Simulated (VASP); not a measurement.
A run of VASP 6.6.1 is set up as follows.

File INCAR:

```
ALGO = Normal ; EDIFF = 1E-7
ENCUT = 520 ; GGA = PS
ISIF = 2 ; ISMEAR = -1
LASPH = T ; LCHARG = F
LREAL = F ; LWAVE = F
NBANDS = 18 ; NELM = 60
PREC = Accurate ; SIGMA = 0.05
```

File KPOINTS:

```
k-points
0
Gamma
  11 11 11
```

File POSCAR:

```
CuPd
1.0
    1.3545766024      0.7820651660      4.2189548006
   -1.3545766024      0.7820651660      4.2189548006
    0.0000000000     -1.5641303321      4.2189548006
Pd Cu
1 1
Direct
    0.4815490000      0.5212890000      0.4937250000
    0.0108450000     -0.0075120000     -0.0065550000
```

Potentials or basis: VASP PAW PBE potentials, release 64 (Pd, Cu).

The run is started by

```console
$ cat potpaw_PBE.64/Pd/POTCAR potpaw_PBE.64/Cu/POTCAR > POTCAR
$ mpirun -np 1 vasp_std > vasp.out
```

Q: Predict the pressure.

A: -3.8 GPa.

Q: What does it give for the band gap on the k mesh?

A: None (metal or under the smearing width).

Stress tensor (GPa, compression positive):
```
-4.29  0.00  0.00
 0.00 -4.25 -0.18
 0.00 -0.18 -2.79
```

Caveat: the PAW data sets were made with another functional, which shifts forces and pressure a little.

Run time: the PBEsol single point behind this (2 atoms in its input) took 5.5 min of wall time on one MPI rank of Intel Xeon 6975P-C (Granite Rapids). The host was shared with other jobs.
